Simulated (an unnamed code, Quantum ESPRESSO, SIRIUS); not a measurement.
**NiS: programs and potentials compared**

```xyz
4
Lattice="3.4250 0.0000 0.0000 -1.7125 2.9661 0.0000 0.0000 0.0000 5.3400" Properties=species:S:1:pos:R:3 pbc="T T T"
Ni    0.0000    0.0000    2.6700
Ni    0.0000    0.0000    0.0000
S     1.7125    0.9887    4.0050
S     0.0000    1.9774    1.3350
```

Alike in all runs: task band structure; functional LDA; k mesh 9 × 9 × 5; occupations fermi-dirac, width 0.05 eV; collinear spin, ferromagnetic start; no spin-orbit coupling. LDA stands for any of its common fits. Pressure is positive in compression and, in plane waves, holds the error of the finite cutoff.

| program and potentials | plane-wave cutoff (eV) | notes | pressure (GPa) | net moment per atom (μB) |
| --- | --- | --- | --- | --- |
| Quantum ESPRESSO, PseudoDojo 0.4.1 SR LDA standard | 1333 | - | -12.63 | 0.00 |
| SIRIUS, all-electron FP-LAPW, apw+lo standard | - | - | - | 0.00 |
| unnamed code, all-electron LAPW, scalar-relativistic | - | - | ? | ? |

Task: Estimate from the other rows what the run with the unnamed code, all-electron LAPW, scalar-relativistic gave.

Result: Pressure -12.51 GPa; net moment per atom 0.00 μB. The other rows, which needn't bracket it: pressure -12.63; net moment per atom 0.00.

The unnamed code was a development build. Quantum ESPRESSO was version 7.5.
